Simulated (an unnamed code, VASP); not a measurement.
# One calculation of AlAu, two programs

The input INCAR:

```
  PREC = Accurate
  ENCUT = 520
  EDIFF = 1E-7
  ISMEAR = -1
  SIGMA = 0.05
  LREAL = False
  LASPH = True
  NELM = 60
  ALGO = Fast
  ISIF = 2
  LWAVE = False
  LCHARG = False
  GGA = PS
  NBANDS = 14
```

File KPOINTS:

```
regular mesh
0
Gamma
  8 8 8
```

The input POSCAR:

```
AlAu
1.0
    3.1581287985      0.0000000000      0.0000000000
    0.0000000000      3.1581287985      0.0000000000
    0.0000000000      0.0000000000      3.1581287985
Au Al
1 1
Direct
    0.5000000000      0.5000000000      0.5000000000
    0.0000000000      0.0000000000      0.0000000000
```

File input.yaml:

```yaml
crystal:
  lattice:
    - [3.1581287985, 0.0, 0.0]
    - [0.0, 3.1581287985, 0.0]
    - [0.0, 0.0, 3.1581287985]
  atoms:
    - { symbol: Au, position: [0.5, 0.5, 0.5] }
    - { symbol: Al, position: [0.0, 0.0, 0.0] }
kpoints:
  mp_grid: { grid: [8, 8, 8] }
scf:
  occupations: { method: fermi_dirac, width: 0.05 }
hamiltonian:
  xc: pbesol
  pseudopotentials: { kind: all_electron, lapw: { basis_error: 0.0005 } }
output:
  forces: true
  stress: true
  eigenvalues: true
```

Change from the starting cell: volume scaled by 0.94.

Alike in both runs: task single point; functional PBEsol; k mesh 8 × 8 × 8; occupations fermi-dirac, width 0.05 eV; no spin polarisation.

|  | VASP | unnamed code |
| --- | --- | --- |
| version | VASP 6.6.1 | unnamed code |
| potentials or method | VASP PAW PBE potentials, release 64 (Au, Al) | all-electron LAPW, scalar-relativistic |
| plane-wave cutoff (eV) | 520 | see its input |

```csv
,VASP,unnamed code,unnamed code less VASP
gap on the k mesh at the Fermi level (eV),none,none,-
pressure (GPa),2.0,2.3,+0.24
```

A gap of «none» marks a metal or a gap that the smearing closes. The unnamed code ran all-electron here, so the differences hold the error of VASP's frozen core and of both bases.

Caveats: the PAW data sets were made with another functional, which shifts forces and pressure a little (VASP). Spin-orbit coupling is left out, which matters for the levels of Au.

Cost of the runs:

- unnamed code: 12 s of wall time on 1 thread of an Arm Neoverse V1, started by `dft run input.yaml --threads 1 --pin off --max-ram 3072MiB --backend cpu --events-out ev --progress --plain --runs-dir out`.

Each run was timed once on a shared host, so it is rough. A time includes anything else that the run computed. The unnamed code was a development build. These times show the scale of the cost.
